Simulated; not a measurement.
Method: DFT LDA, scalar-relativistic, plane waves, PAW.

Plane waves to 420 eV, a k mesh through Γ of 9×9×6 on the computed 4-atom cell and Gaussian smearing (0.05 eV); no spin polarisation.

Structure with the computed forces (eV/Å) in the last three columns:

```xyz
4
Lattice="4.5106 0.0000 0.0000 -2.2553 3.9063 0.0000 0.0000 0.0000 7.3729" Properties=species:S:1:pos:R:3:forces:R:3 pbc="T T T" pressure_GPa=-3.42
Cd    2.2553    1.3021    3.5663    0.0000    0.0000    0.0290
Cd    0.0000    0.0000    0.1114    0.0000    0.0000   -0.0260
Te    0.0000    0.0000    4.6293    0.0000    0.0000   -0.0760
Se    2.2553    1.3021    0.8944    0.0000    0.0000    0.0730
```

Stress tensor (GPa, compression positive):

```
-3.42  0.00  0.00
 0.00 -3.42  0.00
 0.00  0.00 -3.41
```

The LDA single point behind this (4 atoms in its input) needed 19 s on one thread (processor not recorded). The program was a development build.
